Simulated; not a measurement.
# CuO (P1): reference runs

Reference runs on CuO: the cell as given.

Program: an electronic-structure code. These are calculated values, not measurements. Logs are shortened: lines on timing, memory, paths and dates and some standing lists are left out, and cuts for length are marked.

## Step 1: The cell of the first run

The typed cell holds 8 atoms: a = 2.900 Å, b = 5.544 Å, c = 5.643 Å, α = 113.11°, β = 101.64°, γ = 92.01°.

## Step 2: Single point, PBE (a zone-boundary wave of random shape, sigma 0.4 Å)

input.yaml

```yaml
crystal:
  lattice:
    - [2.34185, -1.7113, 0.0]
    - [-1.49182, -1.7113, -5.05787]
    - [2.34185, 5.1339, 0.0]
  atoms:
    - { symbol: Cu, position: [0.32132716, 0.95657656, 0.29054178] }
    - { symbol: Cu, position: [0.67867284, 0.04342344, 0.70945822] }
    - { symbol: Cu, position: [0.3225567, 0.52186451, 0.68364633] }
    - { symbol: Cu, position: [0.6774433, 0.47813549, 0.31635367] }
    - { symbol: O, position: [0.41767164, 0.70732048, 0.00989985] }
    - { symbol: O, position: [0.41392836, 0.79267952, 0.65850015] }
    - { symbol: O, position: [0.22493959, 0.34816805, 0.07342398] }
    - { symbol: O, position: [0.94346041, 0.15183195, 0.25817602] }
hamiltonian:
  xc: pbe
  pseudopotentials: { kind: paw }
kpoints:
  mp_grid: { grid: [9, 5, 5] }
scf:
  occupations: { method: fermi_dirac, width: 0.05 }
output:
  forces: true
  stress: true
  eigenvalues: true
```

Potentials or basis: built-in PAW.

Command:

```sh
> dft run input.yaml --threads 4 --pin off --max-ram 11264MiB --backend cpu --events-out ev --progress --plain --runs-dir out
```

What it wrote:

```text
Warning: RAYON_NUM_THREADS=4 ignored (pool sized by the plan → 4); use --threads N
Engine: dft, aarch64-unknown-linux-gnu
Pseudopotentials: kind: paw
Pseudopotential: Cu, paw, valence charge 19, recommended cutoff 420 eV (normal), Cu.paw
Pseudopotential: O, paw, valence charge 6, recommended cutoff 420 eV (normal), O.paw
Functional definition: PBE
  parameter kappa = 0.804
  parameter beta = 0.06672455060314922
  exchange = pbe_x(kappa = kappa, mu = beta*pi^2/3)
  correlation = pbe_c(beta = beta)
Crystal: 8 atoms, lattice volume = 81.080 Å³
Basis set: ecut = 420 eV, 1587 PW (Γ), exchange–correlation on 40×80×80 points (8 copies of the dense FFT grid, shifted against one another)
Bands: 60, of which v1, the nominal top of the filled ones, is band 50 counted from 1 (49 counted from 0)
Symmetry: 1 space group operations
Space group: P1 (ITA 1), of the structure as read, at distance tolerance 4.3e-5 Å
k-points: 113 of 225 (time reversal used)
Non-local potential: Cu, projectors of the file, l = 0: 3, l = 1: 2, l = 2: 3, l = 3: 1
Non-local potential: O, projectors of the file, l = 0: 2, l = 1: 2, l = 2: 1
PAW form: soft (Blöchl's): semilocal exchange-correlation on the pseudo side does not see the compensation charge
PAW one-centre angular grid: Cu, 590 points (default); XC on 64 Gauss nodes
PAW one-centre angular grid: O, 110 points (default); XC on 64 Gauss nodes
Initial density: superposition of atomic densities (neutral atoms: chi_scale 0, normalization atom), corrected by the library's trained network
Initial wavefunctions: pseudopotential atomic-orbital guess
Functional: x = pbe(κ = 0.804, μ = 0.2195149727645171), c = pbe(β = 0.06672455060314922)
SCF iter   1: F=—  HF=-28753.480361 eV  |F-HF|=—  |Δ(HF+E_count)|=         —  Δρ=1.95e-2  dr2=2.19e-1  ethr=1.77e-3  ⟨swp⟩=5.9  Hψ=25213  notcnv=0  defer=6
preconditioner: auto → LDOS  [metal: Δε(μ)=0.006 eV  Ē_g=11.105 eV  σ=0.050 eV  W_gap=0.03  n_scr=34 (ndim 8)  ℏωp=34.0 eV  f_vac=0.027  D(μ)=4.46/eV (n_scr^D=40)  β→1.0]
SCF iter   2: F=—  HF=-28753.455049 eV  |F-HF|=—  |Δ(HF+E_count)|=   2.53e-2  Δρ=1.00e-2  dr2=4.99e-2  ethr=2.19e-4  ⟨swp⟩=2.0  Hψ=12185  notcnv=0  defer=296
SCF iter   3: F=—  HF=-28753.450576 eV  |F-HF|=—  |Δ(HF+E_count)|=   4.47e-3  Δρ=1.01e-2  dr2=5.65e-2  ethr=4.99e-5  ⟨swp⟩=2.0  Hψ=12855  notcnv=0  defer=296
SCF iter   4: F=—  HF=-28753.444234 eV  |F-HF|=—  |Δ(HF+E_count)|=   6.34e-3  Δρ=5.59e-3  dr2=1.79e-2  ethr=4.99e-5  ⟨swp⟩=1.7  Hψ=6593  notcnv=0  defer=296
SCF iter   5: F=—  HF=-28753.441832 eV  |F-HF|=—  |Δ(HF+E_count)|=   2.40e-3  Δρ=1.68e-3  dr2=1.64e-3  ethr=1.79e-5  ⟨swp⟩=1.1  Hψ=6618  notcnv=0  defer=296
SCF iter   6: F=—  HF=-28753.441633 eV  |F-HF|=—  |Δ(HF+E_count)|=   1.99e-4  Δρ=5.76e-4  dr2=2.34e-4  ethr=1.64e-6  ⟨swp⟩=2.2  Hψ=8596  notcnv=0  defer=296
SCF iter   7: F=—  HF=-28753.441616 eV  |F-HF|=—  |Δ(HF+E_count)|=   1.65e-5  Δρ=1.73e-4  dr2=2.17e-5  ethr=2.34e-7  ⟨swp⟩=1.0  Hψ=6486  notcnv=0  defer=296
SCF iter   8: F=—  HF=-28753.441620 eV  |F-HF|=—  |Δ(HF+E_count)|=   4.37e-6  Δρ=7.43e-5  dr2=3.28e-6  ethr=2.17e-8  ⟨swp⟩=2.5  Hψ=9864  notcnv=0  defer=296
SCF iter   9: F=—  HF=-28753.441620 eV  |F-HF|=—  |Δ(HF+E_count)|=   1.90e-7  Δρ=3.97e-5  dr2=9.78e-7  ethr=3.28e-9  ⟨swp⟩=2.6  Hψ=10193  notcnv=0  defer=296
SCF iter  10: F=—  HF=-28753.441620 eV  |F-HF|=—  |Δ(HF+E_count)|=   5.32e-8  Δρ=2.03e-5  dr2=3.00e-7  ethr=9.78e-10  ⟨swp⟩=1.0  Hψ=6486  notcnv=0  defer=296
SCF iter  11: F=-28753.441620 eV  HF=-28753.441620 eV  |F-HF|=1.92e-8  |Δ(HF+E_count)|=   1.45e-8  Δρ=5.89e-6  dr2=2.13e-8  ethr=1.00e-10  ⟨swp⟩=7.3  Hψ=21871  notcnv=0
SCF 1 converged in 11 iterations: F = -28753.441620 eV  dr2 = 2.13e-8
SCF converged after 11 iterations
Free energy (F): -28753.441620 eV
Harris-Foulkes:  -28753.441620 eV  (|F-HF|=1.92e-8)
Internal energy: -28753.399517 eV  (E = F + TS)
E sigma→0 (E₀):  -28753.420569 eV
Entropy (-TS):   -0.042103 eV (-5.263 meV/atom)
Fermi energy:    12.150682 eV
--- Per-component energies (eV) ---
  E_band       = -1763.659055
  E_kinetic    = 1902.980150
  E_local      = -20382.672827  (includes V_loc(G=0)·N_el)
  E_nonlocal   = 1758.284564
  E_hartree    = 8860.629885
  E_xc         = -652.542500
  E_vxc        = -838.018840  (∫ρ·V_xc dr)
  E_paw        = -7272.074789  (= ΣΔE_a)
  E_vpaw       = -1925.484935  (= ΣTr[D̂ρ^β])
  E_aug_tail   = 0.010858  (compensation charges beyond the density's cutoff)
  E_ewald      = -12968.014858
  E_smearing   = -0.042103  (= −TS)
  E_closure    = -0.000000  (closes the sum)
  Σ components = -28753.441620   (vs F -28753.441620, Δ=0.00e0)
--- Forces (eV/Å), atoms counted from 1 ---
  atom   1  Cu     3.44708171    -0.61428613     2.64753655
  atom   2  Cu     5.36006476    -5.33155427   -14.42846107
  atom   3  Cu     0.50082551     2.30508569     8.42154804
  atom   4  Cu     5.11750993    -0.10805723    -2.95807865
  atom   5  O      1.99267850     2.06961790     0.72261320
  atom   6  O     -5.70259500     1.53332138     6.47196763
  atom   7  O     -6.85571715    -1.70716205     2.56869666
  atom   8  O     -3.85981020     1.85304517    -3.44584393
  max |Σ_I F_I| component: 3.81e-5 eV/Å
--- Stress (GPa, compression-positive) ---
       47.633329       3.015385      -2.496565
        3.015385      40.309420      21.434473
       -2.496567      21.434471      79.458809
  P = ⅓ Tr σ = 55.8005 GPa (558.005 kbar)
--- Band table (eV; the first three rows and the last of 113) ---
  k-point 0: bands = ["-101.3832", "-101.1336", "-100.8144", "-100.7794", "-59.0053", "-58.8468", "-58.8314", "-58.6998", "-58.5463", "-58.4848", "-58.4483", "-58.2183", "-58.1204", "-58.0422", "-57.9360", "-57.8219", "-8.7418", "-7.9986", "-6.4109", "-5.9703", "3.1747", "4.2518", "4.5775", "5.3554", "5.7080", "5.8219", "5.9602", "6.4343", "7.2526", "7.4215", "7.8690", "8.1842", "8.2658", "8.5794", "8.6000", "8.7042", "9.2075", "9.3496", "9.3800", "9.6371", "9.7670", "9.8511", "10.0374", "10.4433", "10.7360", "11.3655", "11.5592", "11.7479", "11.8617", "12.1534", "12.3632", "12.5028", "12.7829", "16.3127", "16.7366", "18.9375", "20.3627", "21.5541", "21.8487", "24.9683"]
  k-point 1: bands = ["-101.3832", "-101.1336", "-100.8144", "-100.7794", "-59.0053", "-58.8468", "-58.8314", "-58.6998", "-58.5464", "-58.4848", "-58.4483", "-58.2183", "-58.1204", "-58.0422", "-57.9360", "-57.8219", "-8.7010", "-8.0347", "-6.4325", "-5.9677", "3.2009", "4.2684", "4.6134", "5.3285", "5.5200", "5.9111", "6.0810", "6.4544", "7.2780", "7.4523", "7.8785", "8.0431", "8.3613", "8.4916", "8.6719", "8.7855", "9.2234", "9.3096", "9.3967", "9.5905", "9.7296", "9.8688", "9.9750", "10.3330", "10.6943", "11.3771", "11.4531", "11.7198", "11.8688", "12.0915", "12.3592", "12.7077", "12.9811", "16.1557", "16.7091", "18.8321", "20.4710", "21.2715", "22.5848", "24.4971"]
  k-point 2: bands = ["-101.3832", "-101.1336", "-100.8144", "-100.7794", "-59.0053", "-58.8467", "-58.8314", "-58.6998", "-58.5464", "-58.4847", "-58.4483", "-58.2183", "-58.1204", "-58.0423", "-57.9360", "-57.8219", "-8.6220", "-8.1062", "-6.4661", "-5.9646", "3.2412", "4.3813", "4.6256", "5.0093", "5.6410", "6.0507", "6.1171", "6.4575", "7.3940", "7.5207", "7.8585", "7.9817", "8.1946", "8.6086", "8.6764", "8.8686", "9.1966", "9.2870", "9.3306", "9.4989", "9.6656", "9.8305", "10.0112", "10.2002", "10.7157", "11.2833", "11.4231", "11.6676", "11.8759", "11.9014", "12.3904", "12.9123", "13.5829", "15.5598", "16.7508", "18.6924", "20.6036", "21.5129", "23.0881", "24.2437"]
  k-point 112: bands = ["-101.3826", "-101.1329", "-100.8138", "-100.7788", "-59.0045", "-58.8454", "-58.8368", "-58.7014", "-58.5542", "-58.4837", "-58.4565", "-58.2242", "-58.1195", "-58.0421", "-57.9427", "-57.8301", "-8.2839", "-7.4239", "-6.3999", "-5.7229", "3.2817", "4.3211", "4.7081", "4.8405", "5.0216", "5.5118", "5.9435", "6.7478", "7.0559", "7.3829", "7.4910", "8.1921", "8.4554", "8.5599", "8.8275", "8.9397", "9.3338", "9.4184", "9.6221", "9.6684", "9.8036", "9.8871", "10.1567", "10.2734", "10.5830", "10.8383", "11.1001", "11.3356", "11.6479", "12.0109", "12.3614", "12.7348", "14.4694", "16.0676", "16.9894", "18.0715", "19.8373", "20.0441", "21.5673", "22.6754"]
```

Run time: 17 s. Hardware: 4 threads of Arm Neoverse V1, shared host; peak memory 0.64 GiB.

Results:

- Free energy: -28753.4416 eV
- Pressure: 55.8 GPa
- Largest force: 16.289 eV/Å
- Band gap on the k mesh: none (metal or under the smearing width)

Forces on the atoms (eV/Å):
```
Cu    3.447  -0.614   2.648
Cu    5.360  -5.332 -14.428
Cu    0.501   2.305   8.422
Cu    5.118  -0.108  -2.958
O     1.993   2.070   0.723
O    -5.703   1.533   6.472
O    -6.856  -1.707   2.569
O    -3.860   1.853  -3.446
```

Levels at points of the mesh, in eV from the Fermi level:
```
           k point  band 48  band 49  band 50  band 51  band 52  band 53
(0.00, 0.00, 0.00)    -0.40    -0.29     0.00     0.21     0.35     0.63
```

Caveat: the pressure on the cell as given is tens of GPa; the pressure holds a Pulay correction of +0.7 GPa for the finite cutoff; the run has no spin polarisation; semilocal functionals often make such compounds metallic where correlation or magnetic order opens a gap, which also shifts bond lengths; forces of over 1 eV/Å show positions far from the minimum, so gaps and moduli don't describe the material at rest.
